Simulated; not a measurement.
Theory: DFT PBE, scalar-relativistic, plane waves, PAW. All cells share a 420 eV cutoff and Γ-centred k meshes spaced at most about 0.3 Å⁻¹ (about 0.25 or finer for metals, 2π included). No spin polarisation.

All energies are static (0 K, no zero-point motion).

**Question.** Order these relaxed structures of AlPd2 by energy, lowest first, with the energy over the lowest of them.
A.

```
Al Pd
1.0
     5.47582    0.00000    0.00000
     0.00000    4.10197    0.00000
     0.00000    0.00000    7.86328
Al Pd
4 8
Direct
  0.80317 0.75000 0.89463
  0.19683 0.25000 0.10537
  0.30317 0.75000 0.60537
  0.69683 0.25000 0.39463
  0.45861 0.75000 0.28865
  0.54139 0.25000 0.71135
  0.95861 0.75000 0.21135
  0.04139 0.25000 0.78865
  0.33417 0.75000 0.93351
  0.66583 0.25000 0.06649
  0.83417 0.75000 0.56649
  0.16583 0.25000 0.43351
```

B.

```
Al Pd
1.0
     5.33891    0.00000    0.00000
     0.00000    5.33891    0.00000
     0.00000    0.00000    3.94202
Al Pd
2 4
Cartesian
  0.0000 0.0000 0.0000
  2.6695 2.6695 1.9710
  1.6673 1.6673 0.0000
  1.0022 4.3367 1.9710
  3.6716 3.6716 0.0000
  4.3367 1.0022 1.9710
```

C.

```
Al Pd
1.0
     0.00000    3.68059    3.68059
     3.68059    0.00000    3.68059
     3.68059    3.68059    0.00000
Al Pd
2 4
Cartesian
  1.8403 1.8403 1.8403
  0.0000 0.0000 0.0000
  2.7604 4.6007 2.7604
  2.7604 2.7604 4.6007
  4.6007 2.7604 2.7604
  4.6007 4.6007 4.6007
```

**Answer.** A (0 meV/atom), B (646 meV/atom), C (663 meV/atom). Forms: A Pnma; B rutile type, P4_2/mnm; C cubic Laves (C15) type, Fd-3m. Counting all near atoms (those within 1.25 times the shortest distance at each site; a plus sign parts nearer from farther groups): A has Al 10, Pd 13; B has Al 6, Pd 3+1; C has Al 16, Pd 6+6. Origin: A, reached from a Materials Project cell; B and C, invented.

The k mesh leaves some 4 meV/atom of noise in the energy of each metallic cell. Cells relaxed within their symmetry can be saddle points. Some structure types and database cells were kept out of the candidates from the start, so a known form may be missing.
